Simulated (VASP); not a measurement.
Wanted: the native input for a VASP 6.6.1 run.

- Task: relaxation of cell and atoms
- Functional: r2SCAN
- Potentials or basis: VASP PAW PBE potentials, release 64 (Ti_sv, Sn_d)
- Cutoff: 600 eV
- k mesh: 8 × 8 × 8
- Occupations: methfessel-paxton, width 0.1 eV
- Spin: no spin polarisation
- Further INCAR settings: ALGO = Normal; EDIFF = 1e-07; IBRION = 2; EDIFFG = -0.005; NSW = 90; ISIF = 3

The structure of Ti3Sn lies in POSCAR:

```
Ti3Sn                                   
1.0
    2.8684738207     -5.2539841195      0.0000000000
    2.8684738207      5.2539841195      0.0000000000
    0.0000000000      0.0000000000      4.7395861005
  Ti              Sn            
     6     2
Direct
     0.1791425355053721    0.8208574644946279    0.7500000000000000
     0.8208574644946279    0.1791425355053721    0.2500000000000000
     0.1684284514914343    0.3145749603515217    0.7500000000000000
     0.3145749603515217    0.1684284514914343    0.2500000000000000
     0.8315715485085657    0.6854250396484785    0.2500000000000000
     0.6854250396484785    0.8315715485085657    0.7500000000000000
     0.6672119410942497    0.3327880589057503    0.7500000000000000
     0.3327880589057503    0.6672119410942497    0.2500000000000000
```

Measurements of this composition are mostly on another form, of space group No. 194.

These files were run (other wordings do the same):

INCAR

```
PREC = Accurate
ENCUT = 600
EDIFF = 1E-7
ISMEAR = 1
SIGMA = 0.1
LREAL = F
LASPH = T
NELM = 80
ALGO = Normal
ISIF = 3
LWAVE = F
LCHARG = F
METAGGA = R2SCAN
LMIXTAU = T
IBRION = 2
NSW = 90
EDIFFG = -0.005
KPAR = 4
```

KPOINTS

```
Automatic mesh
0
Gamma
  8 8 8
```

Potentials or basis: VASP PAW PBE potentials, release 64 (Ti_sv, Sn_d).

Command:

```sh
$ cat potpaw_PBE.64/Ti_sv/POTCAR potpaw_PBE.64/Sn_d/POTCAR > POTCAR
$ mpirun -np 4 vasp_std > vasp.out
```

Results of the run:

```
Energy gained by relaxing : 0.0 meV/atom
Ionic steps               : 4
Pressure after relaxing   : 0.0 GPa
Band gap on the k mesh    : none (metal or under the smearing width)
```

Caveat: the PAW data sets were made with another functional, which shifts forces and pressure a little.

Run time: 26 min on 4 MPI ranks on Intel(R) Xeon(R) 6975P-C (Granite Rapids), on a shared host, peak memory 0.92 GiB a rank.
